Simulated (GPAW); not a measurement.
The system is CdSe (Cadmoselite).

```xyz
4
Lattice="4.3000 0.0000 0.0000 -2.1500 3.7239 0.0000 0.0000 0.0000 7.0200" Properties=species:S:1:pos:R:3 pbc="T T T"
Cd    2.1500    1.2413    3.5100
Cd    0.0000    2.4826    0.0000
Se    2.1500    1.2413    6.2127
Se    0.0000    2.4826    2.7027
```

```yaml
Program: GPAW 26.7.0
Task: relaxation of cell and atoms
Functional: BLYP
Dispersion: D3
Potentials_or_basis: PAW data sets generated in the run's folder for this functional
Cutoff: 600 eV
Basis: pw
k_mesh: 5 × 5 × 3
Occupations: fermi-dirac, width 0.05 eV
Spin: no spin polarisation
```

At the start: pressure 1.2 GPa; volume 28.10 Å³/atom.

Q: Where does the relaxation end?

A: Over 6 steps the energy falls by 6.8 meV/atom and the volume is 28.68 Å³/atom (+2.1 %); space group P6_3mc (No. 186, to 0.05 Å).

The path:
```csv
step,energy change (eV),largest force (eV/Å),pressure (GPa),volume (Å³)
1,0.0000,0.2814,1.19,112.41
2,-0.0073,0.2402,1.04,112.66
3,-0.0265,0.0190,0.26,114.17
4,-0.0267,0.0099,0.24,114.20
5,-0.0272,0.0136,0.10,114.52
6,-0.0273,0.0144,0.00,114.74
```

Final structure:
```xyz
4
Lattice="4.3393 0.0000 0.0000 -2.1697 3.7580 0.0000 0.0000 0.0000 7.0361" Properties=species:S:1:pos:R:3 pbc="T T T"
Cd    2.1697    1.2527    3.5439
Cd    0.0000    2.5053    0.0258
Se    2.1697    1.2527    6.2011
Se    0.0000    2.5053    2.6831
```

Caveat: the real-space grid changes only in steps as the cell moves.

The BLYP+D3 cell relaxation behind this (4 atoms in its input) took 58 s (wall time) on one thread of AMD EPYC 9R14 (Zen 4). The host was shared, so the time is rough.
